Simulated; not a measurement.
LiNbO$_{3}$ (R-3c), frozen normal mode

These are results of an electronic-structure code, DFT r2SCAN, scalar-relativistic, plane waves, PAW, not measurements. The runs took a 500 eV cutoff, a Γ-centred 6×6×6 mesh and Gaussian smearing (0.05 eV). No spin polarisation. Energies are free energies at this smearing, counted from the undisturbed cell; pressure is positive in compression.

The starting cell (relaxed at this level; this form isn't the usual structure):

```
Li Nb O
1.0
     2.59239    1.49672    4.56282
    -2.59239    1.49672    4.56282
     0.00000   -2.99343    4.56282
Li Nb O
2 2 6
Direct
  0.25000 0.25000 0.25000
  0.75000 0.75000 0.75000
  0.00000 0.00000 0.00000
  0.50000 0.50000 0.50000
  0.12848 0.37152 0.75000
  0.75000 0.12848 0.37152
  0.37152 0.75000 0.12848
  0.87152 0.62848 0.25000
  0.25000 0.87152 0.62848
  0.62848 0.25000 0.87152
```

A zone-centre mode of this cell is frozen in: each atom moves by x times its row below, so x is the largest displacement.
```
atom ux uy uz
 Li1  -0.117  -0.068   0.000
 Li2  -0.117  -0.068   0.000
 Nb3  -0.080   0.066   0.000
 Nb4   0.017  -0.102   0.000
  O5   0.680  -0.301  -0.399
  O6  -0.522  -0.301   0.798
  O7   0.079   0.739  -0.399
  O8   0.680  -0.301  -0.399
  O9  -0.522  -0.301   0.798
 O10   0.079   0.739  -0.399
```

Task: Over the sampled range (-0.2000 to 0.1750), is the undisturbed cell the lowest point?

Result: Yes, every other sampled point lies higher. The harmonic wavenumber of this mode is 518 cm⁻¹ (no LO–TO term).

Task: Does the gap on the k-mesh survive along the scan?

Result: It is 2.98 eV in the undisturbed cell and stays between 2.98 and 3.10 eV.

The scan:

```tsv
x (Å)	ΔE (meV/cell)
-0.2000	1706.2
-0.1000	401.8
0.0000	0.0
0.0250	24.6
0.0500	98.9
0.0750	223.9
0.1250	635.2
0.1500	927.5
0.1750	1282.9
```

Run times: 9 of the runs behind this (r2SCAN single point; inputs of 10 atoms) needed 6 to 17 s of wall time each (median 15 s), on 2 threads of Intel Xeon 6975P-C (Granite Rapids) or Intel Xeon Platinum 8488C (Sapphire Rapids). Launch command: `dft run input.yaml --threads 2 --pin off --max-ram 5120MiB --backend cpu --events-out ev --progress --plain --runs-dir out`. The hosts were shared with other jobs. The program was a development build.
